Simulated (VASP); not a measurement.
A run of VASP 6.6.1:

run.py

```python
from ase.calculators.vasp import Vasp
from ase.dft.bandgap import bandgap
from ase.spacegroup import crystal

atoms = crystal(
    ['P', 'Al'],
    basis=[[0.25, 0.25, 0.25], [0.0, 0.0, 0.0]],
    spacegroup=216,
    setting=1,
    cellpar=[5.451, 5.451, 5.451, 90.0, 90.0, 90.0],
    primitive_cell=True,
)
calc = Vasp(
    directory='calc',
    xc='lda',
    pp='LDA',
    setups='minimal',
    prec='Accurate',
    encut=500,
    ediff=1e-07,
    ismear=0,
    sigma=0.02,
    lreal=False,
    lasph=True,
    nelm=80,
    algo='Fast',
    isif=2,
    lwave=False,
    lcharg=False,
    kpts=[8, 8, 8],
    gamma=True,
)
atoms.calc = calc

print('energy (eV):', atoms.get_potential_energy())
print('free energy (eV):', atoms.get_potential_energy(force_consistent=True))
print('forces (eV/A):')
print(atoms.get_forces())
print('stress (eV/A^3, Voigt):', atoms.get_stress())
print('Fermi level (eV):', calc.get_fermi_level())
gap, top, bottom = bandgap(calc)
print('band gap (eV):', gap, 'from (spin, k, band)', top, 'to', bottom)
```

Potentials or basis: VASP PAW LDA potentials, release 64 (P, Al).

Launch:

```console
$ python run.py
```

Hardware: 1 thread of Intel(R) Xeon(R) Platinum 8488C (Sapphire Rapids) (shared host).

Task: Estimate the wall time of this run.

Result: Run time: 13 s on 1 thread of Intel(R) Xeon(R) Platinum 8488C (Sapphire Rapids) (shared host), peak memory 0.13 GiB. Counts: scf iterations 15, k points 29.
